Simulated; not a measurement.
Crystal: Au.

```
Au
1.0
     0.00000    2.03500    2.03500
     2.03500    0.00000    2.03500
     2.03500    2.03500    0.00000
Au
1
Cartesian
  0.0000 0.0000 0.0000
```

Base run:

```yaml
Program: an electronic-structure code
Functional: exchange-only PBE
Potentials_or_basis: built-in PAW
Cutoff: "420 eV (not typed: the program's choice for these potentials)"
k_mesh: 11 × 11 × 11
Occupations: fermi-dirac, width 0.05 eV
Spin: no spin polarisation
```

Its results: band gap on the k mesh none (metal or under the smearing width); pressure 36.5 GPa.

Q: The run is repeated on the same cell with these changes: functional from exchange-only PBE to r2SCAN; cutoff from 420 eV (not typed: the program's choice for these potentials) to 500 eV (not typed: the program's choice for these potentials). What comes out?

A: Band gap on the k mesh none (metal or under the smearing width); pressure 6.8 GPa.

Caveats: spin-orbit coupling is left out, which moves the levels of the heavy elements; the PAW data sets come from PBE, with cores solved anew for the run's functional, which leaves a small shift of forces and pressure; the pressure on the cell as given is tens of GPa (some runs).

Run times: of two timed runs behind this, the shorter took 1.1 s of wall time and the longer 1.8 s, on 2 threads of Intel Xeon Platinum 8488C (Sapphire Rapids). For example: r2SCAN band structure, 1.8 s. The hosts were shared, and the program was a development build.
